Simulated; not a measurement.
# Ta2O5 (Pmmm): settings compared

The runs below take Ta2O5 through relaxation of cell and atoms, with PBE, r2SCAN.

All numbers are computed with an electronic-structure code; they aren't measurements. Logs are shortened: lines on timing, memory, paths and dates and some standing lists are left out, and cuts for length are marked.

## 1. The structure

Symmetry: Pmmm, No. 47, orthorhombic system. The conventional cell has a = 3.677 Å, b = 3.897 Å, c = 6.217 Å, α = 90.00°, β = 90.00°, γ = 90.00°. Ta (site symmetry mmm) has 6 O at 1.84 to 1.98 Å as nearest neighbours. Around Ta (site symmetry mmm) lie 6 O at 1.95 to 2.16 Å. Around O (site symmetry mmm) lie 2 Ta at 1.95 Å. O (site symmetry mmm) is surrounded by 2 Ta at 1.84 Å. O (site symmetry mmm) is surrounded by 2 Ta at 1.95 Å. Around O (site symmetry mm2) lie 3 Ta at 1.98 to 2.16 Å and 1 O at 2.25 Å.

## 2. Relaxation of cell and atoms, PBE

The input, input.yaml:

```yaml
crystal:
  lattice:
    - [3.677, 0.0, 0.0]
    - [0.0, 3.897, 0.0]
    - [0.0, 0.0, 6.217]
  atoms:
    - { symbol: Ta, position: [0.0, 0.0, 0.0] }
    - { symbol: Ta, position: [0.5, 0.0, 0.5] }
    - { symbol: O, position: [0.0, 0.5, 0.0] }
    - { symbol: O, position: [0.5, 0.0, 0.0] }
    - { symbol: O, position: [0.5, 0.5, 0.5] }
    - { symbol: O, position: [0.0, 0.0, 0.681] }
    - { symbol: O, position: [0.0, 0.0, 0.319] }
hamiltonian:
  xc: pbe
  pseudopotentials: { kind: paw }
kpoints:
  mp_grid: { grid: [7, 7, 5] }
scf:
  occupations: { method: fermi_dirac, width: 0.05 }
output:
  forces: true
  stress: true
  eigenvalues: true
relax:
  f_tol: 0.01
  max_steps: 40
  cell: { stress_tol: 0.05 }
```

Potentials or basis: built-in PAW.

Started as:

```console
dft run input.yaml --threads 4 --pin off --max-ram 11264MiB --backend cpu --events-out ev --progress --plain --runs-dir out
```

The program printed:

```text
Warning: RAYON_NUM_THREADS=4 ignored (pool sized by the plan → 4); use --threads N
Engine: dft, x86_64-unknown-linux-gnu
Pseudopotentials: kind: paw
Pseudopotential: Ta, paw, valence charge 13, recommended cutoff 420 eV (normal), Ta.paw
Pseudopotential: O, paw, valence charge 6, recommended cutoff 420 eV (normal), O.paw
Functional definition: PBE
  parameter kappa = 0.804
  parameter beta = 0.06672455060314922
  exchange = pbe_x(kappa = kappa, mu = beta*pi^2/3)
  correlation = pbe_c(beta = beta)
Crystal: 7 atoms, lattice volume = 89.085 Å³
Basis set: ecut = 420 eV, 1749 PW (Γ), exchange–correlation on 50×54×90 points (8 copies of the dense FFT grid, shifted against one another)
Bands: 35, of which v1, the nominal top of the filled ones, is band 28 counted from 1 (27 counted from 0)
Symmetry: 8 space group operations
Space group: Pmmm (ITA 47), of the structure as read, at distance tolerance 4.5e-5 Å
k-points: 48 of 245
Non-local potential: Ta, projectors of the file, l = 0: 3, l = 1: 2, l = 2: 2, l = 3: 1
Non-local potential: O, projectors of the file, l = 0: 2, l = 1: 2, l = 2: 1
PAW form: soft (Blöchl's): semilocal exchange-correlation on the pseudo side does not see the compensation charge
PAW one-centre angular grid: Ta, 590 points (default); XC on 64 Gauss nodes
PAW one-centre angular grid: O, 110 points (default); XC on 64 Gauss nodes
Initial density: superposition of atomic densities (neutral atoms: chi_scale 0, normalization atom), corrected by the library's trained network
Initial wavefunctions: pseudopotential atomic-orbital guess
Functional: x = pbe(κ = 0.804, μ = 0.2195149727645171), c = pbe(β = 0.06672455060314922)
SCF iter   1: F=—  HF=-22706.749554 eV  |F-HF|=—  |Δ(HF+E_count)|=         —  Δρ=8.10e-3  dr2=7.09e-2  ethr=1.77e-3  ⟨swp⟩=5.8  Hψ=6992  notcnv=0  defer=9
preconditioner: auto → Resta (q_TF=auto, 2.525 Å⁻¹)  ε∞=6.2  [insulator: Δε(μ)=0.671 eV  Ē_g=10.894 eV  σ=0.050 eV  W_gap=1.00  n_scr=20 (ndim 8)  ℏωp=24.9 eV  f_vac=0.093  D(μ)=0.00/eV (n_scr^D=0)  ε∞_Penn≈6.2]
SCF iter   2: F=—  HF=-22706.737188 eV  |F-HF|=—  |Δ(HF+E_count)|=   1.24e-2  Δρ=4.04e-3  dr2=1.26e-2  ethr=1.27e-4  ⟨swp⟩=2.2  Hψ=2903  notcnv=0  defer=50
SCF iter   3: F=—  HF=-22706.735725 eV  |F-HF|=—  |Δ(HF+E_count)|=   1.46e-3  Δρ=1.99e-3  dr2=4.39e-3  ethr=2.26e-5  ⟨swp⟩=2.1  Hψ=2241  notcnv=0  defer=50
SCF iter   4: F=—  HF=-22706.735333 eV  |F-HF|=—  |Δ(HF+E_count)|=   3.93e-4  Δρ=4.56e-4  dr2=2.12e-4  ethr=7.84e-6  ⟨swp⟩=2.8  Hψ=2948  notcnv=0  defer=50
SCF iter   5: F=—  HF=-22706.735393 eV  |F-HF|=—  |Δ(HF+E_count)|=   6.01e-5  Δρ=3.87e-4  dr2=1.19e-4  ethr=3.78e-7  ⟨swp⟩=2.0  Hψ=2600  notcnv=0  defer=50
SCF iter   6: F=—  HF=-22706.735377 eV  |F-HF|=—  |Δ(HF+E_count)|=   1.56e-5  Δρ=9.32e-5  dr2=7.47e-6  ethr=2.12e-7  ⟨swp⟩=2.0  Hψ=2502  notcnv=0  defer=50
SCF iter   7: F=—  HF=-22706.735495 eV  |F-HF|=—  |Δ(HF+E_count)|=   1.18e-4  Δρ=6.42e-5  dr2=2.85e-6  ethr=1.33e-8  ⟨swp⟩=2.2  Hψ=2965  notcnv=0  defer=50
SCF iter   8: F=—  HF=-22706.735495 eV  |F-HF|=—  |Δ(HF+E_count)|=   8.09e-8  Δρ=2.15e-5  dr2=3.53e-7  ethr=5.09e-9  ⟨swp⟩=2.0  Hψ=2484  notcnv=0  defer=50
SCF iter   9: F=-22706.735495 eV  HF=-22706.735495 eV  |F-HF|=2.13e-9  |Δ(HF+E_count)|=   1.68e-7  Δρ=6.22e-6  dr2=4.49e-8  ethr=1.79e-10  ⟨swp⟩=9.2  Hψ=6893  notcnv=0
SCF 1 converged in 9 iterations: F = -22706.735495 eV  dr2 = 4.49e-8
relax step   1: F+E_penalty+E_count = -22706.73549483 eV  Δ(F+E_penalty+E_count) = +0.000e0 eV  max|allowed force component| = 8.487e-1 eV/Å  Δτ_max = 0.0000 Å  P = +8.563 GPa  Ω = 89.085 Å³  (9 SCF iters, dr2 threshold 1.00e-7 eV, accepted)
Crystal: 7 atoms, lattice volume = 93.521 Å³
Basis set: ecut = 420 eV, 1817 PW (Γ), exchange–correlation on 50×54×90 points (8 copies of the dense FFT grid, shifted against one another)
Initial density: handed on by an earlier stage of this run
Initial wavefunctions: those handed on with the density
iter 1 solved again at ethr=1.75e-4 eV; its pass at ethr=3.10e-3 eV (dr2=9.77e-2 eV) is discarded
SCF iter   1: F=—  HF=-22706.951613 eV  |F-HF|=—  |Δ(HF+E_count)|=         —  Δρ=1.05e-2  dr2=9.94e-2  ethr=1.75e-4  ⟨swp⟩=1.6  Hψ=9451  notcnv=0
preconditioner: auto → Resta (q_TF=auto, 2.505 Å⁻¹)  ε∞=6.3  [insulator: Δε(μ)=0.208 eV  Ē_g=10.518 eV  σ=0.050 eV  W_gap=0.75  n_scr=20 (ndim 8)  ℏωp=24.3 eV  f_vac=0.114  D(μ)=0.38/eV (n_scr^D=0)  ε∞_Penn≈6.3]
SCF iter   2: F=—  HF=-22706.932291 eV  |F-HF|=—  |Δ(HF+E_count)|=   1.93e-2  Δρ=4.24e-3  dr2=1.74e-2  ethr=1.75e-4  ⟨swp⟩=2.1  Hψ=2912  notcnv=0
[... 77 lines left out ...]
iter 1 solved again at ethr=1.85e-8 eV; its pass at ethr=3.10e-3 eV (dr2=1.04e-5 eV) is discarded
SCF iter   1: F=—  HF=-22706.973625 eV  |F-HF|=—  |Δ(HF+E_count)|=         —  Δρ=7.80e-5  dr2=5.68e-7  ethr=1.85e-8  ⟨swp⟩=4.0  Hψ=12268  notcnv=0
preconditioner: auto → Resta (q_TF=auto, 2.505 Å⁻¹)  ε∞=6.3  [insulator: Δε(μ)=0.477 eV  Ē_g=10.579 eV  σ=0.050 eV  W_gap=0.98  n_scr=20 (ndim 8)  ℏωp=24.3 eV  f_vac=0.108  D(μ)=0.03/eV (n_scr^D=0)  ε∞_Penn≈6.3]
SCF iter   2: F=—  HF=-22706.973728 eV  |F-HF|=—  |Δ(HF+E_count)|=   1.03e-4  Δρ=3.98e-5  dr2=2.81e-7  ethr=1.01e-9  ⟨swp⟩=3.0  Hψ=3983  notcnv=0
SCF iter   3: F=—  HF=-22706.973741 eV  |F-HF|=—  |Δ(HF+E_count)|=   1.32e-5  Δρ=2.35e-5  dr2=3.70e-8  ethr=5.02e-10  ⟨swp⟩=2.0  Hψ=2403  notcnv=0
SCF iter   4: F=—  HF=-22706.973750 eV  |F-HF|=—  |Δ(HF+E_count)|=   8.54e-6  Δρ=3.41e-6  dr2=3.19e-9  ethr=6.61e-11  ⟨swp⟩=2.0  Hψ=2395  notcnv=0
SCF iter   5: F=—  HF=-22706.973750 eV  |F-HF|=—  |Δ(HF+E_count)|=   1.50e-7  Δρ=9.66e-7  dr2=1.02e-9  ethr=5.69e-12  ⟨swp⟩=2.0  Hψ=2507  notcnv=0
SCF iter   6: F=—  HF=-22706.973750 eV  |F-HF|=—  |Δ(HF+E_count)|=  1.89e-10  Δρ=7.20e-7  dr2=4.54e-10  ethr=1.83e-12  ⟨swp⟩=2.0  Hψ=2570  notcnv=0
SCF iter   7: F=-22706.973750 eV  HF=-22706.973750 eV  |F-HF|=3.64e-11  |Δ(HF+E_count)|=  8.80e-10  Δρ=1.60e-7  dr2=2.41e-11  ethr=1.00e-12  ⟨swp⟩=3.0  Hψ=6550  notcnv=0
SCF 9 converged in 7 iterations: F = -22706.973750 eV  dr2 = 2.41e-11
relax step   9: F+E_penalty+E_count = -22706.97374985 eV  Δ(F+E_penalty+E_count) = -1.345e-3 eV  max|allowed force component| = 1.625e-5 eV/Å  Δτ_max = 0.0000 Å  P = +0.008 GPa  Ω = 93.578 Å³  stress off target by 2.75e-2 GPa  SCF on the basis re-selected at this cell (its energy is not comparable with the rows above)  (7 SCF iters)
basis re-selected at this cell: Δ(F+E_penalty+E_count) = -1.345e-3 eV, ΔP = +0.009 GPa vs the last step (what re-selecting the basis moved, of the pressure what is left beyond the Pulay correction that the steps carried, after the strain that the cell walked since its last selection, with what the two solves' SCF thresholds leave and, on support functions, any second-order correction that the steps lacked; it is no measure of the basis error at this ecutwfc). This SCF's stress stands 2.75e-2 GPa from its target on what of the cell is left free (relax.cell.stress_tol is 5.00e-2 GPa) and its largest allowed force component is 1.62e-5 eV/Å (relax.f_tol is 1.00e-2 eV/Å): within both
SCF converged after 7 iterations
Free energy (F): -22706.973750 eV
Harris-Foulkes:  -22706.973750 eV  (|F-HF|=3.64e-11)
Internal energy: -22706.973245 eV  (E = F + TS)
E sigma→0 (E₀):  -22706.973497 eV
Entropy (-TS):   -0.000505 eV (-0.072 meV/atom)
Fermi energy:    8.677897 eV
--- Per-component energies (eV) ---
  E_band       = -510.730088
  E_kinetic    = 1596.537736
  E_local      = -3832.620989  (includes V_loc(G=0)·N_el)
  E_nonlocal   = 267.213614
  E_hartree    = 1367.471944
  E_xc         = -801.411727
  E_vxc        = -872.673735  (∫ρ·V_xc dr)
  E_paw        = -17583.464444  (= ΣΔE_a)
  E_vpaw       = -404.143420  (= ΣTr[D̂ρ^β])
  E_aug_tail   = 0.012744  (compensation charges beyond the density's cutoff)
  E_ewald      = -3720.712122
  E_smearing   = -0.000505  (= −TS)
  E_closure    = 0.000000  (closes the sum)
  Σ components = -22706.973750   (vs F -22706.973750, Δ=0.00e0)
--- Forces (eV/Å), atoms counted from 1 ---
  atom   1  Ta     0.00000000     0.00000000     0.00000000
  atom   2  Ta     0.00000000     0.00000000     0.00000000
  atom   3  O      0.00000000     0.00000000     0.00000000
  atom   4  O      0.00000000    -0.00000000     0.00000000
  atom   5  O      0.00000000     0.00000000     0.00000000
  atom   6  O     -0.00000000     0.00000000     0.00001625
  atom   7  O      0.00000000    -0.00000000    -0.00001625
  max |Σ_I F_I| component: 3.39e-21 eV/Å
--- Stress (GPa, compression-positive) ---
       -0.006386      -0.000000       0.000000
       -0.000000       0.001719      -0.000000
        0.000000      -0.000000       0.027529
  P = ⅓ Tr σ = 0.0076 GPa (0.076 kbar)
--- Band table (eV; the first three rows and the last of 48) ---
  k-point 0: bands = ["-61.6271", "-59.1805", "-28.1795", "-27.9060", "-27.8003", "-25.9909", "-25.8554", "-25.6433", "-10.6069", "-10.2531", "-9.8878", "-8.6550", "-8.6143", "1.8112", "2.8003", "4.7270", "4.8042", "4.8477", "5.4486", "5.5829", "5.7758", "6.1399", "6.4838", "6.5832", "6.8466", "7.4821", "7.6115", "7.8006", "8.9431", "9.3928", "9.7285", "10.6000", "10.8611", "11.7792", "12.9440"]
  k-point 1: bands = ["-61.6271", "-59.1805", "-28.1791", "-27.9060", "-27.8003", "-25.9909", "-25.8562", "-25.6433", "-10.5658", "-10.2580", "-9.8452", "-8.7948", "-8.5891", "2.0927", "2.8483", "4.6603", "4.8264", "4.8284", "5.4264", "5.4754", "5.8623", "6.1319", "6.4370", "6.4935", "6.5317", "7.2835", "7.6032", "7.7999", "9.1554", "9.3958", "9.8125", "10.8020", "10.8561", "11.6812", "13.3799"]
  k-point 2: bands = ["-61.6271", "-59.1805", "-28.1785", "-27.9060", "-27.8002", "-25.9910", "-25.8574", "-25.6433", "-10.4962", "-10.2690", "-9.7373", "-9.0244", "-8.5823", "2.6818", "2.9352", "4.5401", "4.7940", "4.8586", "5.3299", "5.4044", "5.6550", "6.0184", "6.1175", "6.3290", "6.4631", "7.1694", "7.5910", "7.7989", "9.4007", "9.4964", "9.9656", "10.8480", "11.1512", "11.5052", "14.0111"]
  k-point 47: bands = ["-61.6251", "-59.1788", "-28.1593", "-28.0023", "-27.8924", "-26.2059", "-25.8399", "-25.7438", "-9.3940", "-9.1600", "-8.9735", "-8.1025", "-7.2450", "1.2146", "1.6002", "2.0852", "2.7099", "3.0299", "3.0903", "3.8527", "4.0454", "4.4013", "5.0190", "5.2496", "5.3808", "6.3579", "7.5128", "8.4144", "9.4217", "11.7054", "11.8456", "12.5655", "13.9933", "14.2207", "15.7182"]
--- Relaxed structure (7 steps of the walk, 7 accepted, 2 SCFs on fresh bases) ---
  F+E_penalty+E_count = -22706.97374985 eV   max|allowed force component| = 1.625e-5 eV/Å   (the final SCF, on the basis selected at the relaxed cell)
  cell:  # Å, volume = 93.5782 Å³
    - [3.692119249957193, -8.126303112556202e-34, -4.439847025156289e-33]
    - [-8.612511076864704e-34, 3.884313031520402, -8.87508763408619e-34]
    - [-8.311088605050767e-33, -1.4158691255097212e-33, 6.525065206787908]
  atoms:
    - { symbol: Ta, position: [-1.8669759880315013e-34, -2.897817305224548e-70, 2.4913306199256656e-21] }
    - { symbol: Ta, position: [0.5, -2.1382117680737565e-50, 0.49999999999999994] }
    - { symbol: O, position: [2.615311527336768e-34, 0.5, 2.4913306199256656e-21] }
    - { symbol: O, position: [0.5, 2.138302579449605e-50, 2.4913306199256652e-21] }
    - { symbol: O, position: [0.5, 0.5, 0.49999999999999994] }
    - { symbol: O, position: [-4.078580066657333e-34, 0.0, 0.6796633363791196] }
    - { symbol: O, position: [-1.1804298500084511e-33, -2.1382117680737565e-50, 0.32033666362088037] }
```

Run time: 21 s. Hardware: 4 threads of Intel Xeon Platinum 8259CL at 2.50GHz (Skylake/Cascade Lake), shared host; peak memory 0.55 GiB.

What came out:

| Property | Result |
| --- | --- |
| Free energy | -22706.9737 eV |
| Relaxed volume | 13.37 Å³/atom |
| Relaxed cell | a = 3.692 Å, b = 3.884 Å, c = 6.525 Å, α = 90.00°, β = 90.00°, γ = 90.00° |
| Space group after relaxing (to 0.05 Å) | Pmmm (No. 47) |
| Energy gained by relaxing | 34.0 meV/atom |
| Ionic steps | 9 |
| Pressure after relaxing | 0.0 GPa |
| Band gap on the k mesh | 0.48 eV, indirect (least direct gap 0.71 eV) |

The path:
```
step  energy change (eV)  largest force (eV/Å)  volume (Å³)
   1              0.0000                0.8487        89.09
   2             -0.1934                0.6037        93.52
   3             -0.2079                0.0497        93.28
   4             -0.2099                0.0031        93.23
   5             -0.2098                0.0006        93.27
   6             -0.2373                0.0011        93.27
   7             -0.2371                0.0045        93.53
   8             -0.2369                0.0000        93.58
   9             -0.2383                0.0000        93.58
```

Final structure:
```yaml
crystal:
  lattice:
    - [3.69212, 0.00000, 0.00000]
    - [0.00000, 3.88431, 0.00000]
    - [0.00000, 0.00000, 6.52507]
  atoms:
    - { symbol: Ta, position: [0.00000, 0.00000, 0.00000] }
    - { symbol: Ta, position: [0.50000, 0.00000, 0.50000] }
    - { symbol: O, position: [0.00000, 0.50000, 0.00000] }
    - { symbol: O, position: [0.50000, 0.00000, 0.00000] }
    - { symbol: O, position: [0.50000, 0.50000, 0.50000] }
    - { symbol: O, position: [0.00000, 0.00000, 0.67966] }
    - { symbol: O, position: [0.00000, 0.00000, 0.32034] }
```

Caveat: odd divisions of the mesh miss points on the zone boundary, where band edges often lie, so the gap on the mesh can be too wide; the plane-wave basis is chosen anew once the cell has moved, so the energies of steps on either side of that aren't comparable; the pressure holds a Pulay correction of +0.6 GPa for the finite cutoff; spin-orbit coupling is left out, which moves the levels of the heavy elements. Zero-point motion and thermal expansion aren't in these numbers.

## 3. Relaxation of cell and atoms, r2SCAN

input.yaml: that of step 2 with these lines changed.

```diff
@@ -14,3 +14,3 @@
 hamiltonian:
-  xc: pbe
+  xc: r2scan
   pseudopotentials: { kind: paw }
@@ -24,2 +24,6 @@
   eigenvalues: true
+  write_density: true
+  write_potential: true
+  elf: true
+  volumetric_format: npy
 relax:
```

Potentials or basis: built-in PAW.

Started as:

```console
dft run input.yaml --threads 4 --pin off --max-ram 11264MiB --backend cpu --events-out ev --progress --plain --runs-dir out
```

It took 30 s on 4 threads of Intel Xeon Platinum 8259CL at 2.50GHz (Skylake/Cascade Lake), shared host; peak memory 0.72 GiB.

Results (log left out):

| Property | Result |
| --- | --- |
| Free energy | -22737.8027 eV |
| Relaxed volume | 13.04 Å³/atom |
| Relaxed cell | a = 3.666 Å, b = 3.858 Å, c = 6.457 Å, α = 90.00°, β = 90.00°, γ = 90.00° |
| Space group after relaxing (to 0.05 Å) | Pmmm (No. 47) |
| Energy gained by relaxing | 22.4 meV/atom |
| Ionic steps | 6 |
| Pressure after relaxing | 0.0 GPa |
| Band gap on the k mesh | 0.79 eV, indirect (least direct gap 1.07 eV) |

The path:
| step | energy change (eV) | largest force (eV/Å) | volume (Å³) |
| --- | --- | --- | --- |
| 1 | 0.0000 | 0.7840 | 89.09 |
| 2 | -0.1440 | 0.5681 | 91.13 |
| 3 | -0.1549 | 0.0706 | 91.18 |
| 4 | -0.1558 | 0.0024 | 91.28 |
| 5 | -0.1558 | 0.0001 | 91.30 |
| 6 | -0.1570 | 0.0006 | 91.30 |

Final structure:
```
Ta O
1.0
     3.66572    0.00000    0.00000
     0.00000    3.85751    0.00000
     0.00000    0.00000    6.45671
Ta O
2 5
Cartesian
  0.0000 0.0000 0.0000
  1.8329 0.0000 3.2284
  0.0000 1.9288 0.0000
  1.8329 0.0000 0.0000
  1.8329 1.9288 3.2284
  0.0000 0.0000 4.3884
  0.0000 0.0000 2.0683
```

Levels at points of the mesh, in eV from the valence-band top:
```csv
k point,band 25,band 26,band 27,band 28,band 29,band 30,band 31,band 32
"(0.00, 0.00, 0.00)",-1.61,-0.95,-0.81,-0.65,0.92,1.35,1.66,2.66
```

Caveat: odd divisions of the mesh miss points on the zone boundary, where band edges often lie, so the gap on the mesh can be too wide; the plane-wave basis is chosen anew once the cell has moved, so the energies of steps on either side of that aren't comparable; spin-orbit coupling is left out, which moves the levels of the heavy elements; the PAW data sets come from PBE, with cores solved anew for the run's functional, which leaves a small shift of forces and pressure.
